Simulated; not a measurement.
# Pressure against volume: GeP

```cif
data_structure
_symmetry_space_group_name_H-M 'I4mm'
_symmetry_Int_Tables_number 107
_cell_length_a 3.5440
_cell_length_b 3.5440
_cell_length_c 5.5810
_cell_angle_alpha 90.000
_cell_angle_beta 90.000
_cell_angle_gamma 90.000
_cell_volume 70.10
loop_
_atom_site_label
_atom_site_type_symbol
_atom_site_symmetry_multiplicity
_atom_site_Wyckoff_symbol
_atom_site_fract_x
_atom_site_fract_y
_atom_site_fract_z
_atom_site_occupancy
Ge1 Ge 2 a 0.00000 0.00000 0.00000 1
P1 P 2 a 0.00000 0.00000 0.42700 1
```

The runs use the primitive cell with vectors (-1.772, 1.772, 2.791), (1.772, -1.772, 2.791), (1.772, 1.772, -2.791) Å, to which the k mesh refers.

The cell is COD entry 1528443, as deposited and not checked against the literature; nothing was relaxed.

All numbers are computed: DFT, PBE, all-electron LAPW, scalar-relativistic; DFT, PBE, PAW with the program's default frozen-core files, scalar-relativistic.

For LAPW: a Γ-centred 13×13×13 k mesh, Fermi–Dirac smearing of 0.05 eV, basis error target 0.25 meV/atom, no spin polarisation. PAW takes a cutoff of 420 eV at this cell. The runs share mesh, smearing and spin set-up. Plane-wave (PAW) pressures include the program's estimate of the Pulay term.

The cell above is scaled evenly, with fractional coordinates and shape held.

| V/V(cell) | V (Å³/atom) | P, LAPW (GPa) | P, PAW (GPa) |
| --- | --- | --- | --- |
| 0.9405 | 16.482 | 10.01 | 10.00 |
| 0.9700 | 16.999 | 6.27 | 6.26 |
| 1.0000 | 17.524 | 3.09 | 3.07 |
| 1.0300 | 18.050 | 0.42 | 0.41 |
| 1.0600 | 18.576 | -1.89 | -1.90 |

**Question.** What do Birch–Murnaghan fits to the pressures give?

**Answer.** LAPW: V0 = 18.14 Å³/atom, B0 = 83 GPa, B0′ = 4.8; PAW: V0 = 18.13 Å³/atom, B0 = 83 GPa, B0′ = 4.8.

PAW's V0 lies -0.02 % from the all-electron value and its B0 0.1 %. With shape and internal coordinates held, B0 is an upper bound to the relaxed modulus.

Run times: 10 timed runs behind this (inputs of 2 atoms) took 7.9 to 73 s of wall time each (median 47 s), on one thread (processor not recorded). The program was a development build.
